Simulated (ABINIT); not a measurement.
The system is ZrS.

```xyz
2
Lattice="0.0000 2.6250 2.6250 2.6250 0.0000 2.6250 2.6250 2.6250 0.0000" Properties=species:S:1:pos:R:3 pbc="T T T"
Zr    0.0000    0.0000    0.0000
S     2.6250    2.6250    2.6250
```

Base run:

```yaml
Program: ABINIT 10.8.3 (patched build)
Functional: LDA
Potentials_or_basis: PseudoDojo NC SR LDA v0.4.1 standard
Cutoff: 952 eV
k_mesh: 9 × 9 × 9
Occupations: fermi-dirac, width 0.05 eV
Spin: no spin polarisation
```

Its results: band gap on the k mesh none (metal or under the smearing width); pressure -9.0 GPa.

The run is repeated on the same cell with these changes: functional from LDA to PBE; potentials or basis from PseudoDojo NC SR LDA v0.4.1 standard to PseudoDojo NC SR PBE v0.5 standard; cutoff from 952 eV to 898 eV. What comes out?

Band gap on the k mesh none (metal or under the smearing width); pressure -1.6 GPa.

Wall time of the runs with 2 atoms in the input: PBE band structure, 2.1 min on one thread of Arm Neoverse V2; LDA band structure, 2.6 min on one thread of Arm Neoverse V1. This isn't a like-for-like benchmark. The hosts were shared with other jobs, which can slow a run.
